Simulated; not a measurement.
## Structure search for RbErSe2

Theory: DFT PBE, scalar-relativistic, plane waves, PAW, and for the lanthanide a 4f-in-core norm-conserving potential. All cells share a 770 eV cutoff and Γ-centred k meshes spaced at most about 0.3 Å⁻¹ (2π included). No spin polarisation.

Energies over the elements count from the elements' standard structures at the same level, with no fitted energy shifts.

Temperature and zero-point effects are left out. The comparison covers the computed candidates alone. Kohn–Sham gaps at this level usually fall short of measured ones. The reference form of Se is held partly by dispersion forces, which this level lacks.

Invented guesses and database cells were relaxed alike, and ends that match in structure were merged. ΔE counts from the first row. Coordination counts Se atoms around Er and Rb (those within 1.25 times the shortest such distance or 1.15 times the sum of covalent radii, 1.27 where that leaves under three; a plus sign parts nearer from farther groups). The ends were matched against large subsets of the Crystallography Open Database and the Materials Project, so a missing match doesn't prove that a structure is unreported.

```tsv
#	reached from	type and space group	atoms	Å³/atom	coordination	ΔE (meV/atom)	gap on mesh (eV)	in databases
1	a measured cell (COD)	R-3m (No. 166)	4	30.6	Rb 6, Er 6	0	1.99	COD
2	LiVSe2 type (P-3m1)	P-3m1 (No. 164)	4	30.9	Rb 6, Er 6	31	2.06	no match
3	LiMnO2 type (Pmmn)	Pmmn (No. 59)	8	30.7	Rb 2+4, Er 6	77	2.02	no match
4	KCoO2 type (P4/nmm)	P4/nmm (No. 129)	8	38.0	Rb 5, Er 1+4	156	1.77	no match
```

The lowest: Space group R-3m (No. 166), trigonal, a = 4.205 Å, c = 23.944 Å. Around Rb lie 6 Se at 3.45 Å; around Er lie 6 Se at 2.88 Å; Se is surrounded by 3 Er at 2.88 Å and 3 Rb at 3.45 Å. Its energy over the elements is −1.741 eV/atom. It is a structure that the Crystallography Open Database (COD) lists.

Space group R-3m:H (No. 166). a = 4.205 Å, b = 4.205 Å, c = 23.944 Å, α = 90.00°, β = 90.00°, γ = 120.00°
```json
{"atom": "Rb", "site": "3a", "symmetry": "-3m", "x": "0.0000", "y": "0.0000", "z": "0.0000"}
{"atom": "Er", "site": "3b", "symmetry": "-3m", "x": "0.3333", "y": "0.6667", "z": "0.1667"}
{"atom": "Se", "site": "6c", "symmetry": "3m", "x": "0.0000", "y": "0.0000", "z": "0.2313"}
```

The second: Space group P-3m1 (No. 164), trigonal, a = 4.181 Å, c = 8.171 Å. Rb has 6 Se at 3.49 Å, 2 Er at 4.09 Å and 6 Rb at 4.18 Å; Er has 6 Se at 2.88 Å and 2 Rb at 4.09 Å; Se is surrounded by 3 Er at 2.88 Å and 3 Rb at 3.49 Å. Counting Se atoms around Er and Rb, the first and the second both have Rb 6, Er 6. Cells relaxed within their symmetry can be saddle points. Some candidate types were left out of the draw beforehand, so a known form may be missing.

The lanthanide is trivalent by construction, without f bands, f moments or other valences. The reference runs of the other elements, and any phases without the lanthanide, used 420 eV, which shifts energies against them by under 10 meV/atom. The lanthanide's reference is the lowest of its hcp, dhcp and fcc cells.
